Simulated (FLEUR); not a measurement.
# MoPd (P-6m2) in FLEUR: a series of runs

Runs on MoPd. Level: SCAN. Tasks: band structure, equation of state.

All numbers are computed with FLEUR MaX-R8.1 (later development tree); they aren't measurements. Logs are shortened: lines on timing, memory, paths and dates and some standing lists are left out, and cuts for length are marked.

## (1) Starting point

Symmetry: P-6m2, No. 187, hexagonal system. Conventional cell: a = 2.794 Å, b = 2.794 Å, c = 4.566 Å, α = 90.00°, β = 90.00°, γ = 120.00°. Pd (site symmetry -6m2) is surrounded by 6 Pd at 2.79 Å and 6 Mo at 2.80 Å. Mo (site symmetry -6m2) is surrounded by 6 Mo at 2.79 Å and 6 Pd at 2.80 Å.

The cell comes from a database or a generator and needn't be the stable form of this composition.

## (2) Band structure, SCAN

Input file inp.xml:

```xml
<?xml version="1.0" encoding="UTF-8" standalone="no"?>
<fleurInput fleurInputVersion="0.39">
   <comment>
      MoPd                                                                                                
   </comment>
   <calculationSetup>
      <cutoffs Kmax="4.1" Gmax="12.7" GmaxXC="12.7" numbands="0"/>
      <scfLoop itmax="80" minDistance="0.0001" maxIterBroyd="30" imix="Anderson" alpha="0.05" precondParam="0.0" spinf="2.0" sdNocoIR="T"/>
      <coreElectrons ctail="F" frcor="F" kcrel="0" coretail_lmax="0"/>
      <xcFunctional name="LibXC" relativisticCorrections="F">
         <LibXCName exchange="mgga_x_scan" correlation="mgga_c_scan"/>
         <AuxGGA exchange="117" correlation="130"/>
      </xcFunctional>
      <magnetism jspins="1"/>
      <soc l_soc="F" theta="0.0" phi="0.0" spav="F"/>
      <expertModes spex="0" secvar="F"/>
      <geometryOptimization l_f="F" forcealpha="1.0" forcemix="BFGS" epsdisp="0.00001" epsforce="0.00001"/>
      <ldaU l_linMix="F" mixParam="0.05" spinf="1.0"/>
   </calculationSetup>
   <cell>
      <bzIntegration valenceElectrons="32.0" mode="hist" fermiSmearingEnergy="0.00183747">
         <kPointListSelection listName="default-1"/>
         <!-- k-points included here -->
         <xi:include xmlns:xi="http://www.w3.org/2001/XInclude" href="kpts.xml"> </xi:include>
      </bzIntegration>
      <!-- symmetry operations included here -->
[... 38 lines left out ...]
         <lo type="SCLO" l="0" n="4" eDeriv="0"/>
         <lo type="SCLO" l="1" n="4" eDeriv="0"/>
         <lo type="SCLO" l="1" n="4" eDeriv="1"/>
         <lo type="SCLO" l="2" n="4" eDeriv="2"/>
         <lo type="SCLO" l="3" n="4" eDeriv="2"/>
      </species>
   </atomSpecies>
   <atomGroups>
      <atomGroup species="Palladium (Pd)">
         <relPos label="                   1">1.000/3.000 -1.000/3.000 .0000000000</relPos>
         <force calculate="T" relaxXYZ="TTT"/>
      </atomGroup>
      <atomGroup species="Molybdenum (Mo)">
         <relPos label="                   2">-1.000/3.000 1.000/3.000 1.000/2.000</relPos>
         <force calculate="T" relaxXYZ="TTT"/>
      </atomGroup>
   </atomGroups>
   <output dos="F" band="F" slice="F">
      <checks vchk="F" cdinf="F"/>
      <bandDOS minEnergy="-.5*Htr" maxEnergy="0.5*Htr" sigma="0.015" storeEVData="T"/>
      <vacuumDOS vacdos="F" integ="F" star="F" nstars="0" locx1="0.0" locy1="0.0" locx2="0.0" locy2="0.0" nstm="0" tworkf="0.0"/>
      <unfoldingBand unfoldBand="F" supercellX="1" supercellY="1" supercellZ="1"/>
      <plotting iplot="0" polar="F">
         <plot TwoD="T" vec1="  1.0  0.0  0.0" vec2="  0.0  1.0  0.0" vec3="  0.0  0.0  1.0" zero="  0.0  0.0  0.0" file="plot"/>
      </plotting>
      <chargeDensitySlicing numkpt="0" minEigenval="0.0" maxEigenval="0.0" nnne="0" pallst="F"/>
      <specialOutput eonly="F"/>
      <moessbauerParams electricFieldGradient="T" isomerShift="T" coreHyperfine="T" valenceHyperfine="T"/>
      <magneticCircularDichroism mcd="F" energyLo="-10.0" energyUp="0.0"/>
   </output>
  <!-- We include the file relax.xml here to enable relaxations (see documentation) -->
  <xi:include xmlns:xi="http://www.w3.org/2001/XInclude" href="relax.xml"> <xi:fallback/> </xi:include>
</fleurInput>
```

Input file crystal.txt:

```
MoPd
&input cartesian=F /
2.7938960766  0.0000000000  0.0000000000
-1.3969480383  2.4195849779  0.0000000000
0.0000000000  0.0000000000  4.5663710000
1.8897261246
1.0 1.0 1.0

2
46 0.3333333333  0.6666666667  0.0000000000
42 0.6666666666  0.3333333334  0.5000000000

&kpt div1=11 div2=11 div3=6 gamma=T /
```

Input file inp.xml (bands):

```
<?xml version="1.0" encoding="UTF-8" standalone="no"?>
<fleurInput fleurInputVersion="0.39">
   <comment>
      MoPd                                                                                                
   </comment>
   <calculationSetup>
      <cutoffs Kmax="4.1" Gmax="12.7" GmaxXC="12.7" numbands="0"/>
      <scfLoop itmax="80" minDistance="0.0001" maxIterBroyd="30" imix="Anderson" alpha="0.05" precondParam="0.0" spinf="2.0" sdNocoIR="T"/>
      <coreElectrons ctail="F" frcor="F" kcrel="0" coretail_lmax="0"/>
      <xcFunctional name="LibXC" relativisticCorrections="F">
         <LibXCName exchange="mgga_x_scan" correlation="mgga_c_scan"/>
         <AuxGGA exchange="117" correlation="130"/>
      </xcFunctional>
      <magnetism jspins="1"/>
      <soc l_soc="F" theta="0.0" phi="0.0" spav="F"/>
      <expertModes spex="0" secvar="F"/>
      <geometryOptimization l_f="F" forcealpha="1.0" forcemix="BFGS" epsdisp="0.00001" epsforce="0.00001"/>
      <ldaU l_linMix="F" mixParam="0.05" spinf="1.0"/>
   </calculationSetup>
   <cell>
      <bzIntegration valenceElectrons="32.0" mode="hist" fermiSmearingEnergy="0.00183747">
         <kPointListSelection listName="path-1"/>
         <!-- k-points included here -->
         <xi:include xmlns:xi="http://www.w3.org/2001/XInclude" href="kpts.xml"> </xi:include>
      </bzIntegration>
      <!-- symmetry operations included here -->
      <xi:include xmlns:xi="http://www.w3.org/2001/XInclude" href="sym.xml"> </xi:include>
[... 37 lines left out ...]
         <lo type="SCLO" l="0" n="4" eDeriv="0"/>
         <lo type="SCLO" l="1" n="4" eDeriv="0"/>
         <lo type="SCLO" l="1" n="4" eDeriv="1"/>
         <lo type="SCLO" l="2" n="4" eDeriv="2"/>
         <lo type="SCLO" l="3" n="4" eDeriv="2"/>
      </species>
   </atomSpecies>
   <atomGroups>
      <atomGroup species="Palladium (Pd)">
         <relPos label="                   1">1.000/3.000 -1.000/3.000 .0000000000</relPos>
         <force calculate="T" relaxXYZ="TTT"/>
      </atomGroup>
      <atomGroup species="Molybdenum (Mo)">
         <relPos label="                   2">-1.000/3.000 1.000/3.000 1.000/2.000</relPos>
         <force calculate="T" relaxXYZ="TTT"/>
      </atomGroup>
   </atomGroups>
   <output dos="F" band="T" slice="F">
      <checks vchk="F" cdinf="F"/>
      <bandDOS minEnergy="-.5*Htr" maxEnergy="0.5*Htr" sigma="0.015" storeEVData="T"/>
      <vacuumDOS vacdos="F" integ="F" star="F" nstars="0" locx1="0.0" locy1="0.0" locx2="0.0" locy2="0.0" nstm="0" tworkf="0.0"/>
      <unfoldingBand unfoldBand="F" supercellX="1" supercellY="1" supercellZ="1"/>
      <plotting iplot="0" polar="F">
         <plot TwoD="T" vec1="  1.0  0.0  0.0" vec2="  0.0  1.0  0.0" vec3="  0.0  0.0  1.0" zero="  0.0  0.0  0.0" file="plot"/>
      </plotting>
      <chargeDensitySlicing numkpt="0" minEigenval="0.0" maxEigenval="0.0" nnne="0" pallst="F"/>
      <specialOutput eonly="F"/>
      <moessbauerParams electricFieldGradient="T" isomerShift="T" coreHyperfine="T" valenceHyperfine="T"/>
      <magneticCircularDichroism mcd="F" energyLo="-10.0" energyUp="0.0"/>
   </output>
  <!-- We include the file relax.xml here to enable relaxations (see documentation) -->
  <xi:include xmlns:xi="http://www.w3.org/2001/XInclude" href="relax.xml"> <xi:fallback/> </xi:include>
</fleurInput>
```

Potentials or basis: all-electron, FLAPW.

Started as:

```bash
$ inpgen -f crystal.txt -profile fastHighL
$ # inp.xml edited to the form shown
$ fleur_MPI
$ fleur_MPI   # second run, on inp.xml (bands)
```

Standard output:

```text
Welcome to FLEUR        (www.flapw.de)
      MaX-Release 8.1          (www.max-centre.eu)
 func_ids         267         263         267         263
 MetaGGA potential functional detected - V_tau will be computed
 Auxiliary Potential for radial basis: exchange=         117  correlation=         130
The functional 'SCAN exchange of Sun, Ruzsinszky, and Perdew' is an exchange functional, it belongs to the 'MGGA' family and is defined in the reference(s):
[1] J. Sun, A. Ruzsinszky, and J. P. Perdew.,  Phys. Rev. Lett. 115, 036402 (2015)
The functional 'SCAN correlation of Sun, Ruzsinszky, and Perdew' is a correlation functional, it belongs to the 'MGGA' family and is defined in the reference(s):
[1] J. Sun, A. Ruzsinszky, and J. P. Perdew.,  Phys. Rev. Lett. 115, 036402 (2015)
 Using same functional for VXC and EXC

 ========== k-point set info ==========
 Selected k-point list: default-1
 k-point list type: mesh
 11 x 11 x 6
 Number of k points: 64

 ------------Calculation Setup---------------------------
 Number of MPI-tasks      :            1
 Number of PE/node        :            1
 Number of OMP-threads    :            1
 Most efficient MPI parallelization for:
           1           2           4           8          16          32          64
 Additional eigenvalue parallelization possible
 Number of basis functions:          326
 Approximate size of matrices (H+S) per k-point:         0.003 GB
 --------------------------------------------------------
The functional 'Hammer, Hansen, and Norskov' is an exchange functional, it belongs to the 'GGA' family and is defined in the reference(s):
[1] B. Hammer, L. B. Hansen, and J. K. Nørskov.,  Phys. Rev. B 59, 7413 (1999)
The functional 'Perdew, Burke & Ernzerhof' is a correlation functional, it belongs to the 'GGA' family and is defined in the reference(s):
[1] J. P. Perdew, K. Burke, and M. Ernzerhof.,  Phys. Rev. Lett. 77, 3865 (1996)
[2] J. P. Perdew, K. Burke, and M. Ernzerhof.,  Phys. Rev. Lett. 78, 1396 (1997)
 Using same functional for VXC and EXC
 Using auxiliary GGA potential for the first iteration of MetaGGA calculation.
 Reset of history
 Reset of history
 Iteration:     1   Distance:      34.10242888 me/bohr^3
The functional 'Hammer, Hansen, and Norskov' is an exchange functional, it belongs to the 'GGA' family and is defined in the reference(s):
[1] B. Hammer, L. B. Hansen, and J. K. Nørskov.,  Phys. Rev. B 59, 7413 (1999)
The functional 'Perdew, Burke & Ernzerhof' is a correlation functional, it belongs to the 'GGA' family and is defined in the reference(s):
[1] J. P. Perdew, K. Burke, and M. Ernzerhof.,  Phys. Rev. Lett. 77, 3865 (1996)
[2] J. P. Perdew, K. Burke, and M. Ernzerhof.,  Phys. Rev. Lett. 78, 1396 (1997)
 Using same functional for VXC and EXC
 Iteration:     2   Distance:      31.85649321 me/bohr^3
The functional 'Hammer, Hansen, and Norskov' is an exchange functional, it belongs to the 'GGA' family and is defined in the reference(s):
[1] B. Hammer, L. B. Hansen, and J. K. Nørskov.,  Phys. Rev. B 59, 7413 (1999)
The functional 'Perdew, Burke & Ernzerhof' is a correlation functional, it belongs to the 'GGA' family and is defined in the reference(s):
[1] J. P. Perdew, K. Burke, and M. Ernzerhof.,  Phys. Rev. Lett. 77, 3865 (1996)
[2] J. P. Perdew, K. Burke, and M. Ernzerhof.,  Phys. Rev. Lett. 78, 1396 (1997)
 Using same functional for VXC and EXC
 Iteration:     3   Distance:      30.08462595 me/bohr^3
The functional 'Hammer, Hansen, and Norskov' is an exchange functional, it belongs to the 'GGA' family and is defined in the reference(s):
[1] B. Hammer, L. B. Hansen, and J. K. Nørskov.,  Phys. Rev. B 59, 7413 (1999)
The functional 'Perdew, Burke & Ernzerhof' is a correlation functional, it belongs to the 'GGA' family and is defined in the reference(s):
[1] J. P. Perdew, K. Burke, and M. Ernzerhof.,  Phys. Rev. Lett. 77, 3865 (1996)
[2] J. P. Perdew, K. Burke, and M. Ernzerhof.,  Phys. Rev. Lett. 78, 1396 (1997)
 Using same functional for VXC and EXC
 Iteration:     4   Distance:      11.41169990 me/bohr^3
The functional 'Hammer, Hansen, and Norskov' is an exchange functional, it belongs to the 'GGA' family and is defined in the reference(s):
[1] B. Hammer, L. B. Hansen, and J. K. Nørskov.,  Phys. Rev. B 59, 7413 (1999)
The functional 'Perdew, Burke & Ernzerhof' is a correlation functional, it belongs to the 'GGA' family and is defined in the reference(s):
[1] J. P. Perdew, K. Burke, and M. Ernzerhof.,  Phys. Rev. Lett. 77, 3865 (1996)
[2] J. P. Perdew, K. Burke, and M. Ernzerhof.,  Phys. Rev. Lett. 78, 1396 (1997)
 Using same functional for VXC and EXC
 Iteration:     5   Distance:      14.96466106 me/bohr^3
The functional 'Hammer, Hansen, and Norskov' is an exchange functional, it belongs to the 'GGA' family and is defined in the reference(s):
[1] B. Hammer, L. B. Hansen, and J. K. Nørskov.,  Phys. Rev. B 59, 7413 (1999)
The functional 'Perdew, Burke & Ernzerhof' is a correlation functional, it belongs to the 'GGA' family and is defined in the reference(s):
[1] J. P. Perdew, K. Burke, and M. Ernzerhof.,  Phys. Rev. Lett. 77, 3865 (1996)
[2] J. P. Perdew, K. Burke, and M. Ernzerhof.,  Phys. Rev. Lett. 78, 1396 (1997)
 Using same functional for VXC and EXC
 Iteration:     6   Distance:      10.85129723 me/bohr^3
The functional 'Hammer, Hansen, and Norskov' is an exchange functional, it belongs to the 'GGA' family and is defined in the reference(s):
[1] B. Hammer, L. B. Hansen, and J. K. Nørskov.,  Phys. Rev. B 59, 7413 (1999)
The functional 'Perdew, Burke & Ernzerhof' is a correlation functional, it belongs to the 'GGA' family and is defined in the reference(s):
[1] J. P. Perdew, K. Burke, and M. Ernzerhof.,  Phys. Rev. Lett. 77, 3865 (1996)
[2] J. P. Perdew, K. Burke, and M. Ernzerhof.,  Phys. Rev. Lett. 78, 1396 (1997)
 Using same functional for VXC and EXC
[... 61 lines left out ...]
[2] J. P. Perdew, K. Burke, and M. Ernzerhof.,  Phys. Rev. Lett. 78, 1396 (1997)
 Using same functional for VXC and EXC
 Iteration:    16   Distance:       0.00676679 me/bohr^3
The functional 'Hammer, Hansen, and Norskov' is an exchange functional, it belongs to the 'GGA' family and is defined in the reference(s):
[1] B. Hammer, L. B. Hansen, and J. K. Nørskov.,  Phys. Rev. B 59, 7413 (1999)
The functional 'Perdew, Burke & Ernzerhof' is a correlation functional, it belongs to the 'GGA' family and is defined in the reference(s):
[1] J. P. Perdew, K. Burke, and M. Ernzerhof.,  Phys. Rev. Lett. 77, 3865 (1996)
[2] J. P. Perdew, K. Burke, and M. Ernzerhof.,  Phys. Rev. Lett. 78, 1396 (1997)
 Using same functional for VXC and EXC
 Iteration:    17   Distance:       0.00047919 me/bohr^3
The functional 'Hammer, Hansen, and Norskov' is an exchange functional, it belongs to the 'GGA' family and is defined in the reference(s):
[1] B. Hammer, L. B. Hansen, and J. K. Nørskov.,  Phys. Rev. B 59, 7413 (1999)
The functional 'Perdew, Burke & Ernzerhof' is a correlation functional, it belongs to the 'GGA' family and is defined in the reference(s):
[1] J. P. Perdew, K. Burke, and M. Ernzerhof.,  Phys. Rev. Lett. 77, 3865 (1996)
[2] J. P. Perdew, K. Burke, and M. Ernzerhof.,  Phys. Rev. Lett. 78, 1396 (1997)
 Using same functional for VXC and EXC
 Iteration:    18   Distance:       0.00035198 me/bohr^3
The functional 'Hammer, Hansen, and Norskov' is an exchange functional, it belongs to the 'GGA' family and is defined in the reference(s):
[1] B. Hammer, L. B. Hansen, and J. K. Nørskov.,  Phys. Rev. B 59, 7413 (1999)
The functional 'Perdew, Burke & Ernzerhof' is a correlation functional, it belongs to the 'GGA' family and is defined in the reference(s):
[1] J. P. Perdew, K. Burke, and M. Ernzerhof.,  Phys. Rev. Lett. 77, 3865 (1996)
[2] J. P. Perdew, K. Burke, and M. Ernzerhof.,  Phys. Rev. Lett. 78, 1396 (1997)
 Using same functional for VXC and EXC
 Iteration:    19   Distance:       0.00010125 me/bohr^3
The functional 'Hammer, Hansen, and Norskov' is an exchange functional, it belongs to the 'GGA' family and is defined in the reference(s):
[1] B. Hammer, L. B. Hansen, and J. K. Nørskov.,  Phys. Rev. B 59, 7413 (1999)
The functional 'Perdew, Burke & Ernzerhof' is a correlation functional, it belongs to the 'GGA' family and is defined in the reference(s):
[1] J. P. Perdew, K. Burke, and M. Ernzerhof.,  Phys. Rev. Lett. 77, 3865 (1996)
[2] J. P. Perdew, K. Burke, and M. Ernzerhof.,  Phys. Rev. Lett. 78, 1396 (1997)
 Using same functional for VXC and EXC
 Iteration:    20   Distance:       0.00009337 me/bohr^3

 ********************************************************************
 Run finished successfully
 Stop message:
   all done
 ********************************************************************
```

Wall time 88 s (1 thread of Arm Neoverse V2, shared host); peak memory 0.11 GiB.

Results:

```
Free energy                                           : -247560.0043 eV
Band gap along the path                               : none (metal or under the smearing width)
Valence electrons inside the program's atomic spheres : Pd 16.82; Mo 12.00 (radii Pd 2.45, Mo 2.45 bohr)
```

Levels at the corners of the path, in eV from the Fermi level:
| point | band 12 | band 13 | band 14 | band 15 | band 16 | band 17 | band 18 | band 19 | band 20 | band 21 |
| --- | --- | --- | --- | --- | --- | --- | --- | --- | --- | --- |
| Γ | -3.30 | -2.60 | -2.30 | -2.30 | -0.60 | -0.60 | 0.58 | 2.48 | 2.48 | 9.19 |
| M | -3.20 | -2.40 | -2.07 | -1.06 | -0.76 | 2.33 | 3.03 | 4.33 | 6.50 | 10.04 |
| K | -3.78 | -3.73 | -1.76 | -0.78 | 0.33 | 1.10 | 1.30 | 6.44 | 6.69 | 7.14 |
| Γ | -3.30 | -2.60 | -2.30 | -2.30 | -0.60 | -0.60 | 0.58 | 2.48 | 2.48 | 9.19 |
| A | -3.39 | -3.39 | -2.54 | -2.54 | -1.89 | -0.05 | -0.05 | 2.43 | 2.43 | 13.36 |
| L | -3.91 | -2.63 | -0.79 | -0.67 | 1.05 | 1.31 | 2.46 | 3.57 | 4.34 | 8.75 |
| H | -3.91 | -3.52 | -1.60 | -1.06 | -0.64 | 0.34 | 2.18 | 6.52 | 9.13 | 9.23 |
| A | -3.39 | -3.39 | -2.54 | -2.54 | -1.89 | -0.05 | -0.05 | 2.43 | 2.43 | 13.36 |
| L | -3.91 | -2.63 | -0.79 | -0.67 | 1.05 | 1.31 | 2.46 | 3.57 | 4.34 | 8.75 |
| M | -3.20 | -2.40 | -2.07 | -1.06 | -0.76 | 2.33 | 3.03 | 4.33 | 6.50 | 10.04 |
| K | -3.78 | -3.73 | -1.76 | -0.78 | 0.33 | 1.10 | 1.30 | 6.44 | 6.69 | 7.14 |
| H | -3.91 | -3.52 | -1.60 | -1.06 | -0.64 | 0.34 | 2.18 | 6.52 | 9.13 | 9.23 |

Core levels (eV from the Fermi level):
```csv
atom,levels
1 Pd,"1s1/2 -24153.7, 2s1/2 -3525.4, 2p1/2 -3269.4, 2p3/2 -3110.0, 3s1/2 -635.3, 3p1/2 -534.4, 3p3/2 -506.6, 3d3/2 -328.1, 3d5/2 -322.6"
2 Mo,"1s1/2 -19811.6, 2s1/2 -2795.2, 2p1/2 -2570.7, 2p3/2 -2464.2, 3s1/2 -473.5, 3p1/2 -388.1, 3p3/2 -370.6, 3d3/2 -219.9, 3d5/2 -216.6"
```

Caveat: the meta-GGA is that of a development version, with a GGA for the radial functions and cores and without core tails.

## (3) Equation of state, SCAN, 14.51 Å³/atom (volume scaled by 0.94)

Changes to inp.xml since step 2:

```diff
@@ -6,3 +6,3 @@
    <calculationSetup>
-      <cutoffs Kmax="4.1" Gmax="12.7" GmaxXC="12.7" numbands="0"/>
+      <cutoffs Kmax="4.14" Gmax="12.8" GmaxXC="12.8" numbands="0"/>
       <scfLoop itmax="80" minDistance="0.0001" maxIterBroyd="30" imix="Anderson" alpha="0.05" precondParam="0.0" spinf="2.0" sdNocoIR="T"/>
@@ -27,3 +27,3 @@
       <xi:include xmlns:xi="http://www.w3.org/2001/XInclude" href="sym.xml"> </xi:include>
-      <bulkLattice scale="1.0">
+      <bulkLattice scale="0.9795861087">
          <bravaisMatrix>
@@ -37,3 +37,3 @@
       <species name="Palladium (Pd)" element="Pd" atomicNumber="46">
-         <mtSphere radius="2.45" gridPoints="811" logIncrement="0.016"/>
+         <mtSphere radius="2.37" gridPoints="811" logIncrement="0.016"/>
          <atomicCutoffs lmax="10" lnonsphr="10"/>
@@ -54,3 +54,3 @@
       <species name="Molybdenum (Mo)" element="Mo" atomicNumber="42">
-         <mtSphere radius="2.45" gridPoints="811" logIncrement="0.016"/>
+         <mtSphere radius="2.37" gridPoints="811" logIncrement="0.016"/>
          <atomicCutoffs lmax="10" lnonsphr="10"/>
```

Potentials or basis: all-electron, FLAPW.

Started as:

```bash
$ inpgen -f crystal.txt -profile fastHighL
$ # inp.xml edited to the form shown
$ fleur_MPI
```

It took 67 s on 1 thread of Arm Neoverse V2, shared host; peak memory 0.1 GiB.

The run converged. Its results:

| Property | Result |
| --- | --- |
| Free energy | -247560.0150 eV |
| Band gap on the k mesh | none (metal or under the smearing width) |
| Valence electrons inside the program's atomic spheres | Pd 16.64; Mo 11.84 (radii Pd 2.37, Mo 2.37 bohr) |

Caveat: the meta-GGA is that of a development version, with a GGA for the radial functions and cores and without core tails.

## (4) Equation of state, SCAN, 14.82 Å³/atom (volume scaled by 0.96)

Changes to inp.xml since step 3:

```diff
@@ -27,3 +27,3 @@
       <xi:include xmlns:xi="http://www.w3.org/2001/XInclude" href="sym.xml"> </xi:include>
-      <bulkLattice scale="0.9795861087">
+      <bulkLattice scale="0.9864848297">
          <bravaisMatrix>
```

Started as:

```bash
$ inpgen -f crystal.txt -profile fastHighL
$ # inp.xml edited to the form shown
$ fleur_MPI
```

Wall time 73 s (1 thread of Arm Neoverse V2, shared host); peak memory 0.11 GiB.

It converged, with:

- Free energy: -247560.0287 eV
- Band gap on the k mesh: none (metal or under the smearing width)
- Valence electrons inside the program's atomic spheres: Pd 16.61; Mo 11.80 (radii Pd 2.37, Mo 2.37 bohr)

Caveat: the meta-GGA is that of a development version, with a GGA for the radial functions and cores and without core tails.

(Part 1 of 2 ends here.)
